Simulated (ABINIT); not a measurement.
Set up this calculation in ABINIT 10.8.3 (patched build), as the native input.

| Property | Result |
| --- | --- |
| Task | equation of state |
| Functional | LDA |
| Potentials or basis | JTH PAW LDA v2.0 |
| Cutoff | 408 eV |
| k mesh | 11 × 11 × 11 |
| Occupations | fermi-dirac, width 0.05 eV |
| Spin | spin-orbit coupling, no magnetisation |
| Fine-grid cutoff | 816.342 eV |

The system is Nb.

```
Nb
1.0
    -1.66395    1.66395    1.66395
     1.66395   -1.66395    1.66395
     1.66395    1.66395   -1.66395
Nb
1
Direct
  0.00000 0.00000 0.00000
```

One way to write it, as run:

run.abi

```
# Datasets: one volume each
ndtset 7
getwfk -1
scalecart1 3*0.9795861087
scalecart2 3*0.9864848297
scalecart3 3*0.9932883884
scalecart4 3*1.0000000000
scalecart5 3*1.0066227096
scalecart6 3*1.0131594038
scalecart7 3*1.0196128224

# Pseudopotentials
pp_dirpath "./"
pseudos "Nb.LDA_PW-JTH.xml"

# Structure
acell 2.8820459413 2.8820459413 2.8820459413 Angstrom
rprim
    -0.5773502692     0.5773502692     0.5773502692
     0.5773502692    -0.5773502692     0.5773502692
     0.5773502692     0.5773502692    -0.5773502692
ntypat 1
znucl 41
natom 1
typat 1
xred
     0.0000000000     0.0000000000     0.0000000000

# Plane-wave basis
ecut 15.0
pawecutdg 30.0

# k points
kptopt 4
ngkpt 11 11 11
nshiftk 1
shiftk 0.0 0.0 0.0

# Exchange and correlation
ixc 7

# Bands and occupations
nband 22
occopt 3
tsmear 0.00183747

# Spin
nspinor 2
nspden 1
pawspnorb 1

# SCF cycle
nstep 100
tolvrs 1.0e-9

# Output
iomode 3
prtwf 1
prtden 0
prteig 0
prtebands 0
enunit 1
```

Potentials or basis: JTH PAW LDA v2.0.

Run with:

```bash
$ abinit run.abi > log 2>&1
```

Results of the run:

The equilibrium volume is 17.20 Å³/atom (rough: see the caveat). The bulk modulus is 189 GPa (rough).

Caveat: the cutoff is too short for stress, so the log's stress isn't used; pressures at fixed basis lie under the slope of the energies; the minimum lies near or beyond the end of the volumes run.

Run time: 2.2 min on 1 thread of Arm Neoverse V1 (shared host), peak memory 0.13 GiB.
